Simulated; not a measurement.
**Computed properties of CaZn2P2**

```xyz
5
Lattice="4.0154 0.0000 0.0000 -2.0077 3.4775 0.0000 0.0000 0.0000 6.8129" Properties=species:S:1:pos:R:3 pbc="T T T"
Ca    0.0000    0.0000    0.0000
Zn    0.0000    2.3183    4.3144
Zn    2.0077    1.1592    2.4985
P     2.0077    1.1592    5.0160
P     0.0000    2.3183    1.7969
```

Atom numbers follow the list: Ca1, Zn2, Zn3, P4, P5.

The cell is the one relaxed in the Materials Project (mp-9569), not relaxed further here; entries there can be hypothetical.

Levels of theory: DFT, PBEsol, all-electron LAPW, scalar-relativistic; DFT, PBEsol, PAW with the program's default frozen-core files, scalar-relativistic; DFT, PBEsol, all-electron PAW with datasets made for the crystal, scalar-relativistic.

For LAPW: a Γ-centred 7×7×4 k mesh, Fermi–Dirac smearing of 0.01 eV, basis error target 0.5 meV/atom, no spin polarisation. PAW takes a cutoff of 420 eV at this cell (files made with PBE, cores remade for this functional). The crystal-made all-electron datasets (AE datasets) take a cutoff of 240 eV at this cell. The runs share mesh, smearing and spin set-up. Values come from LAPW unless marked.

```yaml
Pressure_at_this_cell: -19.5 kbar
Band_gap: 0.75 eV, indirect from Γ to M (0.5, 0, 0)
Stress_xx_yy_zz_compression_positive: -1.92, -1.92, -2.00 GPa
Largest_force: 0.041 eV/Å on P4
Smallest_direct_gap_on_the_path: 0.96 eV
Löwdin_charges_with_0.84_e_of_the_cell_spilling_out_of_the_atomic_basis_so_their_sizes_and_signs_hang_on_that_basis: Ca1 1.55, Zn2 1.21, P4 -1.56 e
Bader_charges_from_the_PAW_run: Ca1 +1.38, Zn2 +0.53, P4 -1.22 e
Field_gradients_Vzz_crystal-made_datasets: Ca1 0 (under 0.004), Zn2 1.45 (η = 0.00), P4 -0.56 (η = 0.00) in 10²¹ V/m²
Volume_per_atom: 19.03 Å³
```

Time and hardware: 3 timed runs behind this (inputs of 5 atoms) took 18 to 42 s of wall time each, on 2 threads (processor not recorded). Launch command: `dft run input.yaml --threads 2 --pin off --max-ram 6144MiB --backend cpu --events-out ev --progress --plain --runs-dir out`. The program was a development build.
